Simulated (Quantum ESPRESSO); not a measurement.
VO2: zone-centre phonons under several settings

```
CELL_PARAMETERS angstrom
2.51207 -1.53360 0.00000
2.51207 1.53360 0.00000
-1.55291 0.00000 4.80323
ATOMIC_POSITIONS crystal
V 0.00000 0.00000 0.00000
O 0.26167 0.26167 0.79892
O 0.73833 0.73833 0.20108
```

The cell comes from a database or a generator and needn't be the stable form of this composition.

All runs used Quantum ESPRESSO 7.5; k mesh 4 × 4 × 2, shifted; given cell; collinear spin, ferromagnetic start; cutoff 612 eV; occupations fermi-dirac, width 0.05 eV.

| level | potentials | pressure (GPa) | lowest optical mode without the field (cm⁻¹) | highest optical mode without the field (cm⁻¹) |
| --- | --- | --- | --- | --- |
| LDA | GBRV 1.5 LDA | -17.9 | 320i | 536 |
| PBEsol | GBRV 1.5 PBEsol | -12.9 | 305i | 549 |
| WC | GBRV 1.5 PBE | ? | ? | ? |

What stands in the row left open?

Pressure -12.0 GPa; lowest optical mode without the field 291i cm⁻¹; highest optical mode without the field 555 cm⁻¹.

Values marked i are imaginary: the cell is unstable against those modes at that level, or the meshes are too thin.

Caveats: all runs use coarse meshes; the atoms weren't relaxed first, which shifts the frequencies; the mesh is thin for the phonons of a metal; some modes are imaginary; the cell is more than 3 GPa from zero pressure, which shifts response properties; the potentials were made for another functional, which shifts forces and pressure (some runs).

For the row left open. Caveat: the k mesh is coarse (spacing up to 0.65 Å⁻¹), so the values aren't converged; the atoms weren't relaxed first, which shifts the frequencies; the mesh is thin for the phonons of a metal; the potentials were made for another functional, which shifts forces and pressure; some modes are imaginary; the cell is more than 3 GPa from zero pressure, which shifts response properties.

Wall times: LDA phonon run, 6.4 min; WC phonon run, 7.1 min; PBEsol phonon run, 7.3 min. They ran on one thread of Intel Xeon Platinum 8259CL (Skylake/Cascade Lake). The times give a sense of scale, and aren't a controlled comparison. The hosts were shared with other jobs.
